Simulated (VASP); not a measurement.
Here is a VASP 6.6.1 calculation.

Contents of POSCAR:

```
TaS
1.0
    3.2808899246      0.0000000000      0.0000000000
   -1.6404449623      2.8413340218      0.0000000000
    0.0000000000      0.0000000000      3.3327070000
Ta S
1 1
Direct
    0.6666666667      0.3333333333      0.0000000000
    0.0000000000      0.0000000000      0.5000000000
```

The input INCAR.step1:

```
SYSTEM = TaS
ALGO = Fast
EDIFF = 1E-7
ENCUT = 520
GGA = PS
ISIF = 2
ISMEAR = -1
LASPH = .TRUE.
LCHARG = .TRUE.
LMAXMIX = 4
LREAL = .FALSE.
LWAVE = .FALSE.
NELM = 60
PREC = Accurate
SIGMA = 0.05
```

The input KPOINTS.step1:

```
k-points
0
G
  9 9 8
  0 0 0
```

The input INCAR.step2:

```
SYSTEM = TaS
ALGO = Fast
EDIFF = 1E-7
ENCUT = 520
GGA = PS
ICHARG = 11
ISIF = 2
ISMEAR = 0
LASPH = .TRUE.
LCHARG = .FALSE.
LMAXMIX = 4
LREAL = .FALSE.
LWAVE = .FALSE.
NELM = 60
PREC = Accurate
SIGMA = 0.05
```

KPOINTS.step2

```
path GMKGALHA,LM,KH
15
line-mode
reciprocal
 0.0000000000  0.0000000000  0.0000000000  G
 0.5000000000  0.0000000000  0.0000000000  M

 0.5000000000  0.0000000000  0.0000000000  M
 0.3333333333  0.3333333333  0.0000000000  K

 0.3333333333  0.3333333333  0.0000000000  K
 0.0000000000  0.0000000000  0.0000000000  G

 0.0000000000  0.0000000000  0.0000000000  G
 0.0000000000  0.0000000000  0.5000000000  A

 0.0000000000  0.0000000000  0.5000000000  A
 0.5000000000  0.0000000000  0.5000000000  L

 0.5000000000  0.0000000000  0.5000000000  L
 0.3333333333  0.3333333333  0.5000000000  H

 0.3333333333  0.3333333333  0.5000000000  H
 0.0000000000  0.0000000000  0.5000000000  A

 0.5000000000  0.0000000000  0.5000000000  L
 0.5000000000  0.0000000000  0.0000000000  M

 0.3333333333  0.3333333333  0.0000000000  K
 0.3333333333  0.3333333333  0.5000000000  H
```

Potentials or basis: VASP PAW PBE potentials, release 64 (Ta_pv, S).

Command:

```console
$ cat potpaw_PBE.64/Ta_pv/POTCAR potpaw_PBE.64/S/POTCAR > POTCAR
$ cp INCAR.step1 INCAR
$ cp KPOINTS.step1 KPOINTS
$ mpirun -np 1 vasp_std > vasp.out
$ cp INCAR.step2 INCAR
$ cp KPOINTS.step2 KPOINTS
$ mpirun -np 1 vasp_std > vasp.out
```

**Question.** Estimate the band gap along the path.

**Answer.** None (metal or under the smearing width).

Levels at the corners of the path, in eV from the Fermi level:
```tsv
point	band 6	band 7	band 8	band 9	band 10	band 11
Γ	-4.90	-4.56	-4.44	0.95	0.95	1.36
M	-6.07	-4.37	-3.98	-0.04	2.53	2.68
M	-6.07	-4.37	-3.98	-0.04	2.53	2.68
K	-7.14	-6.01	-1.51	-0.60	0.21	0.43
K	-7.14	-6.01	-1.51	-0.60	0.21	0.43
Γ	-4.90	-4.56	-4.44	0.95	0.95	1.36
Γ	-4.90	-4.56	-4.44	0.95	0.95	1.36
A	-4.40	-4.40	-1.46	-1.46	0.93	0.99
A	-4.40	-4.40	-1.46	-1.46	0.93	0.99
L	-7.67	-6.19	-2.20	1.84	2.39	2.54
L	-7.67	-6.19	-2.20	1.84	2.39	2.54
H	-7.60	-6.01	-1.54	1.58	2.55	2.66
H	-7.60	-6.01	-1.54	1.58	2.55	2.66
A	-4.40	-4.40	-1.46	-1.46	0.93	0.99
L	-7.67	-6.19	-2.20	1.84	2.39	2.54
M	-6.07	-4.37	-3.98	-0.04	2.53	2.68
K	-7.14	-6.01	-1.51	-0.60	0.21	0.43
H	-7.60	-6.01	-1.54	1.58	2.55	2.66
```

Caveat: the log is that of the step along the path at fixed density, whose energy, stress, charges and moments have no meaning; spin-orbit coupling is left out, which moves the levels of the heavy elements.

The PBEsol band structure behind this (2 atoms in its input) needed 22 s on one MPI rank of Intel Xeon 6975P-C (Granite Rapids). The host was shared with other jobs.
